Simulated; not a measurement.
**InGa₃N₄ under pressure: fit and missing row**

InGa₃N₄, P3m1, a = 3.267 Å, c = 10.719 Å. The structure is a Materials Project entry; whether it is the stable form wasn't checked. The program: r2SCAN, PAW, 500 eV, Γ-centred 12×12×4 mesh on 8 atoms, Gaussian smearing 0.02 eV; no spin polarisation. Cell and atoms are relaxed at each pressure, and no other structure is tried, so the rows at high pressure may lie past a change of phase.

```
V (Å³/atom) P (GPa)
     11.076    24.99
          ?    11.99
     12.118     3.99
     12.314     1.00
     12.384    -0.01
     12.454    -1.00
```

Question: Take V0 = 12.384 Å³/atom, count pressures from its P0 = -0.01 GPa, fit the third-order Birch–Murnaghan form to the other rows, and predict the missing volume.

Answer: With the Eulerian strain f = ½[(V0/V)^(2/3) − 1] and y = (P − P0)/[3f(1 + 2f)^(5/2)], the form is the line y = B0 + 1.5 B0 (B0′ − 4) f. Rows (f, y): 0.03863, 179.1; 0.00729, 176.4; 0.00189, 176.5; -0.00188, 177.2. Means f = 0.01148, y = 177.30; Σ(Δf)² = 0.001025, ΣΔfΔy = 0.06165; the slope is their ratio. y = 176.6 + 60.14 f GPa, so B0 = 176.6 GPa and B0′ = 4 + 2 × (60.14)/(3 × 176.6) = 4.23. P = 11.99 GPa is met at f = 0.02036 (y = 177.82), so V = V0 (1 + 2f)^(−3/2) = 11.664 Å³/atom. The run gave 11.664 Å³/atom, the same to the digits shown. With a term in f² added B0′ becomes 3.59, so this figure hangs on the form.

Time and hardware: 11 of the runs behind this (inputs of 8 atoms) needed 38 s to 2.7 min of wall time each (median 91 s), on 2 threads of AMD EPYC 7R43 (Zen 3). Of these: r2SCAN cell relaxation, 2.7 min. Launch command: `dft run input.yaml --threads 2 --pin off --max-ram 5120MiB --backend cpu --events-out ev --progress --plain --runs-dir out`. The hosts were shared with other jobs. The program was a development build.
